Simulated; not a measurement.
## How the vibrations of TaC change with volume

Level of theory: DFT PBE, scalar-relativistic, plane waves, PAW. Cutoff 420 eV, 16×16×16 k-points (Γ-centred), Fermi-Dirac smearing of 0.15 eV. No spin polarisation. Phonons by linear response, acoustic sum rule imposed.

The cell, relaxed at this level:
```
CELL_PARAMETERS angstrom
0.00000 2.23816 2.23816
2.23816 0.00000 2.23816
2.23816 2.23816 0.00000
ATOMIC_POSITIONS crystal
Ta 0.00000 0.00000 0.00000
C 0.50000 0.50000 0.50000
```

In a metal, frequencies depend on the k mesh and the smearing, soft modes most. Spin–orbit coupling is left out, which can shift energies with elements as heavy as these.

Cells at 0.98 and 1.02 times the equilibrium volume were relaxed in shape and atoms as far as symmetry leaves them free; γ = −d ln ν / d ln V, modes matched by rank.

(1) Give the optical frequencies at Γ (cm⁻¹) at the three volumes and the mode Grüneisen parameters.

(2) What pressures hold the two strained cells, and what bulk modulus follows?

Results:

(1)
| 0.98 V | V | 1.02 V | γ | degeneracy |
| --- | --- | --- | --- | --- |
| 559 | 537 | 515 | 2.04 | 3 |

(2) 6.82 GPa at 0.98 V and -6.14 GPa at 1.02 V, so B = −dP/d ln V ≈ 324 GPa.

Cost: 6 runs of about 1.5 core-minutes in all, on Intel Xeon Platinum 8488C (Sapphire Rapids) (shared hosts).